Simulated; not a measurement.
Calculated 17O NMR of the central transition for WO₃

Cell: a computed structure from the Materials Project (it need not be an observed phase), taken as it stands.

```cif
data_WO3
_symmetry_space_group_name_H-M 'Pbcn'
_symmetry_Int_Tables_number 60
_cell_length_a 7.6776
_cell_length_b 7.7642
_cell_length_c 7.7337
_cell_angle_alpha 90.000
_cell_angle_beta 90.000
_cell_angle_gamma 90.000
loop_
_atom_site_label
_atom_site_type_symbol
_atom_site_symmetry_multiplicity
_atom_site_Wyckoff_symbol
_atom_site_fract_x
_atom_site_fract_y
_atom_site_fract_z
W W 8 d 0.7513 0.7650 0.4845
O9 O 8 d 0.7581 0.5034 0.4945
O17 O 8 d 0.5001 0.2580 0.9848
O25 O 8 d 0.7654 0.7512 0.2445
```

One atom of each set is listed.

All values are calculated (DFT, r2SCAN, plane waves and PAW, scalar-relativistic, 500 eV cutoff, Γ-centred 3×3×3 k-points, Fermi–Dirac smearing 0.02 eV), not measured.

17O has I = 5/2 and Q = -25.58 mb (Pyykkö 2018); at 28.2 T its Larmor frequency is ν₀ = 162.8 MHz. Only the quadrupole interaction is simulated: positions count from each site's isotropic chemical shift, and J coupling is left out, as are shift anisotropy and dipolar coupling, which fast spinning averages.

(1) Give C_Q, η, the quadrupolar product P_Q = |C_Q|(1 + η²/3)^½, the second-order isotropic shift and the breadth of the pattern (fast magic-angle spinning) for each O site.

## Answers

(1) 

| site | first shell | C_Q (MHz) | η | P_Q (MHz) | δ_QIS (ppm) | breadth (kHz) |
| --- | --- | --- | --- | --- | --- | --- |
| O9 | 2 W at 1.85–2.03 Å, angle 174° | -2.41 | 0.08 | 2.41 | -1.32 | 0.472 |
| O17 | 2 W at 1.93–1.94 Å, angle 172° | -3.06 | 0.03 | 3.06 | -2.12 | 0.748 |
| O25 | 2 W at 1.86–2.02 Å, angle 173° | -2.55 | 0.15 | 2.56 | -1.48 | 0.539 |

δ_QIS = −(ν_Q²/30ν₀²)[I(I+1) − 3/4](1 + η²/3) × 10⁶ ppm with ν_Q = 3|C_Q|/[2I(2I−1)]; it falls as 1/B₀² in ppm, and the breadth as 1/B₀ in kHz.

At O9, O17 and O25 V_zz points along the line of its two bonds (within 12°) in each case.

At this cell the r2SCAN pressure is -12 GPa, so with r2SCAN the cell would shrink if it were relaxed. The entry's cell may itself be off. The largest force is 1.4 eV/Å, so the atoms aren't at the calculated equilibrium and relaxing them would move these values. Without spin–orbit coupling the gradients at and beside W can be off by some per cent, at some sites by more.

The run took 2.1 min of wall time (2.1 min of CPU time) and 1.8 GiB at its peak, on 1 thread of Arm Neoverse V2 (aarch64; 8 cores open to the job, memory cap 2.5 GiB, no GPU), a shared host with a load of 0.3 a core.
